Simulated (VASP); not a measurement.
Wanted: the native input for a VASP 6.6.1 run.

| Item | Value |
| --- | --- |
| Task | single point |
| Functional | PBE |
| Potentials or basis | VASP PAW PBE potentials, release 64 (Ga_d, Se) |
| Cutoff | 520 eV |
| k mesh | 9 × 9 × 9 |
| Occupations | gaussian, width 0.02 eV |
| Spin | no spin polarisation |
| Dipole correction | no |
| Further INCAR settings | ALGO = Fast; EDIFF = 1e-06; NBANDS = 27 |

The structure of GaSe lies in POSCAR:

```
GaSe
1.0
    1.8870902652      1.0895120726      8.7046986292
   -1.8870902652      1.0895120726      8.7046986292
    0.0000000000     -2.1790241452      8.7046986292
Ga Se
2 2
Direct
    0.9531865600      0.9531865600      0.9531865600
    0.0464604800      0.0464604800      0.0464604800
    0.2423276300      0.2423276300      0.2423276300
    0.4240253300      0.4240253300      0.4240253300
```

Measurements of this composition are mostly on another form, of space group No. 187.

The input as run:

INCAR

```
  PREC = Accurate
  ENCUT = 520
  EDIFF = 1E-6
  ISMEAR = 0
  SIGMA = 0.02
  LREAL = F
  LASPH = T
  NELM = 100
  ALGO = Fast
  ISIF = 2
  LWAVE = F
  LCHARG = F
  GGA = PE
  NBANDS = 27
```

KPOINTS

```
Automatic mesh
0
Gamma
  9 9 9
```

Potentials or basis: VASP PAW PBE potentials, release 64 (Ga_d, Se).

The run is started by

```bash
$ cat potpaw_PBE.64/Ga_d/POTCAR potpaw_PBE.64/Se/POTCAR > POTCAR
$ mpirun -np 1 vasp_std > vasp.out
```

Results of the run:

| Property | Result |
| --- | --- |
| Pressure | 2.0 GPa |
| Largest force | 0.307 eV/Å |
| Band gap on the k mesh | 1.37 eV, indirect (least direct gap 1.39 eV) |

Caveat: an odd mesh through Γ misses points on the zone boundary, where band edges often lie.

Wall time 24 min on 1 thread of Intel(R) Xeon(R) Platinum 8488C (Sapphire Rapids), with other jobs on the host, peak memory 0.81 GiB.
